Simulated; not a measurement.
Runs of the program on TaRu. Symmetry: Pm-3m, No. 221, cubic system. Conventional cell: a = 3.187 Å, b = 3.187 Å, c = 3.187 Å, α = 90.00°, β = 90.00°, γ = 90.00°. Around Ta (site symmetry m-3m) lie 8 Ru at 2.76 Å. Ru (site symmetry m-3m) is surrounded by 8 Ta at 2.76 Å.

| task | level | potentials or basis | spin | k mesh | cutoff (eV) | basis error allowed | pressure (GPa) | V0 of scaled cells (Å³/atom) | B0 (GPa) |
| --- | --- | --- | --- | --- | --- | --- | --- | --- | --- |
| band structure | r2SCAN | all-electron LAPW, scalar-relativistic | off | 8 × 8 × 8 | 271 | 0.001 eV/atom | -7.3 | - | - |
| equation of state | r2SCAN | all-electron LAPW, scalar-relativistic | off | 8 × 8 × 8 | - | 0.001 eV/atom | - | 15.72 | (a) |
| band structure | PBEsol | all-electron LAPW, inner shells corrected to Dirac's equation | off | 8 × 8 × 8 | 271 | 0.001 eV/atom | (b) | - | - |
| single point | PBEsol | all-electron LAPW, scalar-relativistic | off | 8 × 8 × 8 | 271 | 0.001 eV/atom | -10.6 | - | - |
| equation of state | PBEsol | all-electron LAPW, scalar-relativistic | off | 8 × 8 × 8 | - | 0.001 eV/atom | - | 15.51 | 271 |
| band structure | LDA | all-electron LAPW, scalar-relativistic | off | 8 × 8 × 8 | 271 | 0.001 eV/atom | -15.7 | - | - |
| band structure | PBEsol | all-electron LAPW, relativistic spinors | SOC, no magnetisation | 6 × 6 × 6 | 271 | 0.001 eV/atom | -10.9 | - | - |
| band structure | PBEsol | all-electron PAW datasets made for the crystal | off | 8 × 8 × 8 | 260 | - | -10.6 | - | - |

Alike in all rows: cell as given; smearing fermi-dirac 0.05 eV.

Fill in the values left out.

(a) 267; (b) -10.5.

Caveats: the k mesh is thin for a metal, which can move the energy by tens of meV per atom (some runs).

Not every run made on this cell is shown here.

Wall times with 2 atoms in the input: PBEsol single point, 20 s; LDA band structure, 25 s; r2SCAN band structure, 29 s; PBEsol band structure (2 runs), 42 to 62 s each; PBEsol equation of state, 2.6 min; r2SCAN equation of state, 2.7 min; PBEsol band structure with spin-orbit coupling, 3.6 min. They ran on one thread of various Arm Neoverse and Intel Xeon processors. Each time covers all that its run computed. The hosts were shared, so the times are rough. The program was a development build.
